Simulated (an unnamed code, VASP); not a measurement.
One calculation of PtS, two programs

```
Pt S
1.0
     3.49446    0.00000    0.00000
     0.00000    3.49446    0.00000
     0.00000    0.00000    6.11629
Pt S
2 2
Cartesian
  0.0000 1.7472 0.0000
  1.7472 0.0000 3.0581
  0.0000 0.0000 1.5291
  0.0000 0.0000 4.5872
```

The cell comes from a database or a generator and needn't be the stable form of this composition.

Alike in both runs: functional PBE; k mesh 8 × 8 × 5; occupations gaussian, width 0.02 eV; no spin polarisation.

|  | VASP | unnamed code |
| --- | --- | --- |
| version | VASP 6.6.1 | unnamed code |
| potentials or method | VASP PAW PBE potentials, release 64 (Pt, S) | unnamed-code PAW |
| plane-wave cutoff (eV) | 520 | 420 |
| valence electrons in the cell | 32 | 48 |
| task | electric field gradients | single point |

The unnamed code gave:

```
gap on the k mesh at the Fermi level (eV)       : 0.46
least direct gap on the mesh (eV)               : 0.46
pressure (GPa)                                  : 2.6
largest component of the traceless stress (GPa) : 0.16
```

Q: Estimate VASP's values.

A: gap on the k mesh at the Fermi level (eV): 0.40; least direct gap on the mesh (eV): 0.40; pressure (GPa): 2.3; largest component of the traceless stress (GPa): 0.22.

With one functional, cell and mesh, what is left measures potentials, basis and numerics. The two sets of potentials don't hold the same shells in valence.

Caveats: spin-orbit coupling is left out, which moves the levels of the heavy elements; an odd mesh through Γ misses points on the zone boundary, where band edges often lie (VASP); odd divisions of the mesh miss points on the zone boundary, where band edges often lie, so the gap on the mesh can be too wide (unnamed code).

How long it took:

|  | VASP | unnamed code |
| --- | --- | --- |
| wall time | not given | 2.8 s |
| run on | 1 core | 1 thread |
| processor | Intel Xeon Platinum 8488C (Sapphire Rapids) | Intel Xeon at 2.3 GHz |
| launch command | `mpirun -np 1 vasp_std > vasp.out` | `dft run input.yaml --threads 1 --pin off --max-ram 3584MiB --backend cpu --events-out ev --progress --plain --runs-dir out` |

Each run was timed once on a shared host, so it is rough. A time includes anything else that the run computed. The unnamed code was a development build.
